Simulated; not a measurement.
SiS2:

```
S Si
1.0
    -2.77961    2.77961    4.33698
     2.77961   -2.77961    4.33698
     2.77961    2.77961   -4.33698
S Si
4 2
Direct
  0.65799 0.62500 0.53299
  0.37500 0.90799 0.03299
  0.87500 0.34201 0.96701
  0.09201 0.12500 0.46701
  0.00000 0.00000 0.00000
  0.75000 0.25000 0.50000
```

The cell comes from a database or a generator and needn't be the stable form of this composition.

A run of the program on this cell left the log below. Logs are shortened: lines on timing, memory, paths and dates and some standing lists are left out, and cuts for length are marked.

```text
Warning: RAYON_NUM_THREADS=4 ignored (pool sized by the plan → 4); use --threads N
LAPW: plane waves up to 8.096 Å⁻¹, error target 2.0e-3 eV per atom; small_component_spin mean_spin; Si in spheres of 1.089 Å, 12 of its electrons in bands, Dirac shells []; S in spheres of 1.047 Å, 14 of its electrons in bands, Dirac shells [] (how accurate: hamiltonian.pseudopotentials.lapw.basis_error, Limitations)
Engine: dft, x86_64-unknown-linux-gnu
Pseudopotentials: kind: all_electron
Pseudopotential: S, LAPW, valence charge 14, lapw/all_electron/scalar/gaussian/S, Koelling and Harmon's equation, gaussian nucleus
Pseudopotential: Si, LAPW, valence charge 12, lapw/all_electron/scalar/gaussian/Si, Koelling and Harmon's equation, gaussian nucleus
Functional definition: PBEsol
  exchange = pbesol_x
  correlation = pbesol_c
Crystal: 6 atoms, lattice volume = 134.034 Å³
Basis set: ecut = 249.70129444634915 eV, 1219 PW (Γ), FFT grids on a1+a3, a2+a3, a3, exchange–correlation at level 2
Bands: 48, of which v1, the nominal top of the filled ones, is band 40 counted from 1 (39 counted from 0)
Symmetry: 8 space group operations
Space group: I-42d (ITA 122), of the structure as read, at distance tolerance 5.1e-5 Å
k-points: 40 of 343 (time reversal used)
[... 25 lines left out ...]
--- Per-component energies (eV) ---
  E_band       = -6639.563326
  E_kinetic    = 59362.678724
  E_xc         = -3828.343064
  E_electrostatic = -114676.232714  (all electrons and nuclei)
  E_smearing   = -0.000000  (= −TS)
  E_closure    = 0.000000  (closes the sum)
  E_atoms      = -59109.075653  (free atoms, spherical and without spin; not in F)
  Σ components = -59141.897054   (vs F -59141.897054, Δ=0.00e0)
  Basis errors (estimates in eV, not in F): energy 1.1e-3 per atom: plane waves 1.0e-3 (6.3e-4 summed), levels above the bands 1.5e-53, relativity 8.8e-9, radial functions 9.1e-5, core shells 7.2e-10; eigenvalues (radial functions only) 2.9e-6; not estimated: angular momenta, meshes, grids; target (lapw.basis_error) 2.0e-3; muffin-tin radii Si 1.089 Å, S 1.047 Å
--- Forces (eV/Å), atoms counted from 1 ---
  atom   1  S     -0.00000000    -0.18049364    -0.00000000
  atom   2  S     -0.18049364     0.00000000    -0.00000000
  atom   3  S      0.18049364    -0.00000000    -0.00000000
  atom   4  S     -0.00000000     0.18049364     0.00000000
  atom   5  Si    -0.00000000     0.00000000    -0.00000000
  atom   6  Si    -0.00000000    -0.00000000    -0.00000000
  max |Σ_I F_I| component: 3.38e-17 eV/Å
--- Stress (GPa, compression-positive) ---
        0.341440       0.000000       0.000000
        0.000000       0.341440      -0.000000
        0.000000      -0.000000      -0.293673
  P = ⅓ Tr σ = 0.1297 GPa (1.297 kbar)
--- Band table (eV; the first three rows and the last of 40) ---
  k-point 0: bands = ["-199.5581", "-199.5581", "-199.5581", "-199.5581", "-144.6867", "-144.6867", "-144.6867", "-144.6867", "-144.6120", "-144.6120", "-144.6120", "-144.6120", "-144.5240", "-144.5240", "-144.5240", "-144.5240", "-129.2906", "-129.2906", "-85.5844", "-85.5844", "-85.5788", "-85.5788", "-85.5787", "-85.5787", "-9.8372", "-7.4636", "-7.4636", "-6.9699", "-4.0498", "-0.5406", "-0.5406", "0.2899", "0.3116", "1.1084", "2.6286", "2.9997", "2.9997", "3.8494", "3.8494", "4.2053", "7.4262", "8.4601", "8.6836", "9.9244", "9.9244", "10.5529", "11.7644", "11.7644"]
  k-point 1: bands = ["-199.5581", "-199.5581", "-199.5581", "-199.5581", "-144.6867", "-144.6867", "-144.6867", "-144.6867", "-144.6120", "-144.6120", "-144.6120", "-144.6120", "-144.5240", "-144.5240", "-144.5240", "-144.5240", "-129.2906", "-129.2906", "-85.5845", "-85.5844", "-85.5787", "-85.5787", "-85.5787", "-85.5787", "-9.7368", "-7.6307", "-7.4907", "-7.0329", "-3.8681", "-0.9761", "-0.4182", "0.4302", "0.7978", "1.0370", "2.7815", "3.0276", "3.0413", "3.5131", "3.7771", "4.0144", "7.6807", "8.7434", "8.9405", "9.7457", "9.9524", "10.6877", "11.1875", "11.3977"]
  k-point 2: bands = ["-199.5581", "-199.5581", "-199.5581", "-199.5581", "-144.6867", "-144.6867", "-144.6867", "-144.6867", "-144.6120", "-144.6120", "-144.6120", "-144.6120", "-144.5240", "-144.5240", "-144.5240", "-144.5240", "-129.2906", "-129.2906", "-85.5844", "-85.5844", "-85.5787", "-85.5787", "-85.5787", "-85.5787", "-9.4495", "-8.0257", "-7.5355", "-7.2098", "-3.4128", "-1.5991", "-0.0631", "0.6403", "0.8850", "1.5360", "2.4017", "2.9829", "3.3242", "3.5830", "3.7232", "3.7856", "8.0529", "8.5953", "9.1421", "9.5308", "10.1648", "10.2726", "10.7421", "11.5822"]
  k-point 39: bands = ["-199.5581", "-199.5581", "-199.5581", "-199.5581", "-144.6867", "-144.6867", "-144.6867", "-144.6867", "-144.6120", "-144.6120", "-144.6120", "-144.6120", "-144.5240", "-144.5240", "-144.5240", "-144.5240", "-129.2906", "-129.2906", "-85.5844", "-85.5844", "-85.5787", "-85.5787", "-85.5787", "-85.5787", "-8.7989", "-8.7023", "-7.5956", "-7.5404", "-2.2979", "-2.0751", "0.2278", "0.3085", "1.7647", "2.0474", "2.2262", "2.5316", "2.6214", "2.9872", "4.0903", "4.2498", "7.5690", "7.9727", "7.9914", "8.3899", "10.0773", "10.2674", "11.5324", "11.6077"]
```

Write the input and the command behind it.

Band structure with PBEsol, no spin polarisation. The files as run (others can give the same):

input.yaml
```yaml
crystal:
  lattice:
    - [-2.7796146958, 2.7796146958, 4.3369798791]
    - [2.7796146958, -2.7796146958, 4.3369798791]
    - [2.7796146958, 2.7796146958, -4.3369798791]
  atoms:
    - { symbol: S, position: [0.65798887, 0.625, 0.53298887] }
    - { symbol: S, position: [0.375, 0.90798887, 0.03298887] }
    - { symbol: S, position: [0.875, 0.34201113, 0.96701113] }
    - { symbol: S, position: [0.09201113, 0.125, 0.46701113] }
    - { symbol: Si, position: [0.0, 0.0, 0.0] }
    - { symbol: Si, position: [0.75, 0.25, 0.5] }
kpoints:
  mp_grid: { grid: [7, 7, 7] }
  band_path:
    path:
      - [0.0, 0.0, 0.0]
      - [0.0, 0.0, 0.5]
      - [-0.2053829502, 0.2053829502, 0.5]
      - [-0.3526914751, 0.3526914751, 0.3526914751]
      - [0.0, 0.0, 0.0]
      - [0.5, 0.5, -0.5]
      - [0.3526914751, 0.6473085249, -0.3526914751]
      - [0.0, 0.5, 0.0]
    npoints: 8
scf:
  occupations: { method: fermi_dirac, width: 0.05 }
hamiltonian:
  xc: pbesol
  pseudopotentials: { kind: all_electron, lapw: { basis_error: 0.002 } }
output:
  forces: true
  stress: true
  eigenvalues: true
```

Potentials or basis: all-electron LAPW, scalar-relativistic.
Run with:
```bash
$ dft run input.yaml --threads 4 --pin off --max-ram 12288MiB --backend cpu --events-out ev --progress --plain --runs-dir out
```

Time and hardware: the PBEsol band structure behind this (6 atoms in its input) took 54 s on 4 threads of Intel Xeon at 2.5 GHz (Skylake/Cascade Lake), with a peak memory of 0.64 GiB. The host was shared, so the time is rough. The program was a development build.
